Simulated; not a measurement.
# All-electron card of GdP

```
Gd P
1.0
     0.00000    2.86994    2.86994
     2.86994    0.00000    2.86994
     2.86994    2.86994    0.00000
Gd P
1 1
Direct
  0.00000 0.00000 0.00000
  0.50000 0.50000 0.50000
```

Atom numbers follow the list: Gd1, P2.

The cell is the one relaxed in the Materials Project (mp-510401), not relaxed further here; entries there can be hypothetical.

Semilocal functionals without a Hubbard term describe localised f shells poorly; where the shell is localised, the real material differs.

Other magnetic orders may lie lower; this is the state that the run reached.

No spin–orbit coupling, which matters for the heavy atoms here.

Levels of theory: DFT, r2SCAN, all-electron LAPW, scalar-relativistic; DFT, r2SCAN, PAW with the program's default frozen-core files, scalar-relativistic.

For LAPW: a Γ-centred 12×12×12 k mesh, Fermi–Dirac smearing of 0.05 eV, basis error target 0.5 meV/atom, spin-polarised from start moments Gd1 7 μB. PAW takes a cutoff of 500 eV at this cell (files made with PBE, cores remade for this functional). The runs share mesh, smearing and spin set-up. Values come from LAPW unless marked.

```json
{
 "Bader charges (from the PAW run)": "Gd1 +1.74, P2 -1.74 e",
 "Band gap": "none: bands cross the Fermi level, a metal",
 "Löwdin charges (with 0.04 e of the cell spilling out of the atomic basis, so their sizes and signs hang on that basis)": "Gd1 0.55, P2 -0.51 e",
 "Moments in the spheres": "Gd1 7.07, P2 -0.10 μB",
 "Volume per atom": "23.64 Å³"
}
```

Task: Give the computed value. Pressure at this cell.

Result: 0.11 GPa.

Task: Predict this quantity. Moment of the cell.

Result: 7.00 μB.

Task: Density of states at the Fermi level (0.2 eV bin): what does the calculation give?

Result: 0.09 states/eV per cell.

Timing: of two timed runs behind this (inputs of 2 atoms), the shorter needed 32 s of wall time and the longer 79 s, on one thread (processor not recorded). The program was a development build.
